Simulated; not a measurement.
All cells below were computed with PBE (plane-wave PAW, no spin polarisation, atoms fixed as given).

Task: Which of them gave these results: gap on the mesh 2.50 eV, pressure -2.9 GPa, largest force 0.81 eV/Å, largest positive Bader charge +1.96 e?
A.
Cu3Ge (420 eV, 6×8×7 mesh on the cell that ran, as a rule the primitive one, fermi-dirac 0.1 eV)
```
Cu Ge
1.0
     5.29070    0.00000    0.00000
     0.00000    4.16317    0.00000
     0.00000    0.00000    4.56792
Cu Ge
6 2
Cartesian
  0.0000 2.0816 3.0468
  2.6453 0.0000 1.5211
  1.3227 0.0000 3.8051
  3.9680 0.0000 3.8051
  3.9680 2.0816 0.7628
  1.3227 2.0816 0.7628
  0.0000 0.0000 1.5211
  2.6453 2.0816 3.0468
```
B.
YN (420 eV, 9×9×9 mesh on the cell that ran, as a rule the primitive one, gaussian 0.0106 eV)
```cif
data_structure
_symmetry_space_group_name_H-M 'Fm-3m'
_symmetry_Int_Tables_number 225
_cell_length_a 4.9438
_cell_length_b 4.9438
_cell_length_c 4.9438
_cell_angle_alpha 90.000
_cell_angle_beta 90.000
_cell_angle_gamma 90.000
_cell_volume 120.83
loop_
_atom_site_label
_atom_site_type_symbol
_atom_site_symmetry_multiplicity
_atom_site_Wyckoff_symbol
_atom_site_fract_x
_atom_site_fract_y
_atom_site_fract_z
_atom_site_occupancy
N1 N 4 a 0.00000 0.00000 0.00000 1
Y1 Y 4 b 0.50000 0.00000 0.00000 1
```
C.
RbLuS2 (420 eV, 7×7×7 mesh on the cell that ran, as a rule the primitive one, gaussian 0.0309 eV)
Space group R-3m:H (No. 166). a = 4.157 Å, b = 4.157 Å, c = 22.190 Å, α = 90.00°, β = 90.00°, γ = 120.00°
```json
{"atom": "Lu", "site": "3b", "symmetry": "-3m", "x": "0.6667", "y": "0.3333", "z": "0.8333"}
{"atom": "S", "site": "6c", "symmetry": "3m", "x": "0.3333", "y": "0.6667", "z": "0.9004"}
{"atom": "Rb", "site": "3a", "symmetry": "-3m", "x": "0.0000", "y": "0.0000", "z": "0.0000"}
```

Result: C. The others gave Cu3Ge: no gap, 3.4 GPa; YN: gap 0.30 eV, -3.5 GPa.

Origins: RbLuS2, a known structure type with other elements, at an estimated volume; Cu3Ge, a known structure type with other elements, at an estimated volume; YN, a database entry at a rescaled volume.

Time and hardware: 3 timed runs behind this (inputs of 2 to 8 atoms) took 6.4 to 80 s of wall time each, on one thread (processor not recorded). The program was a development build.
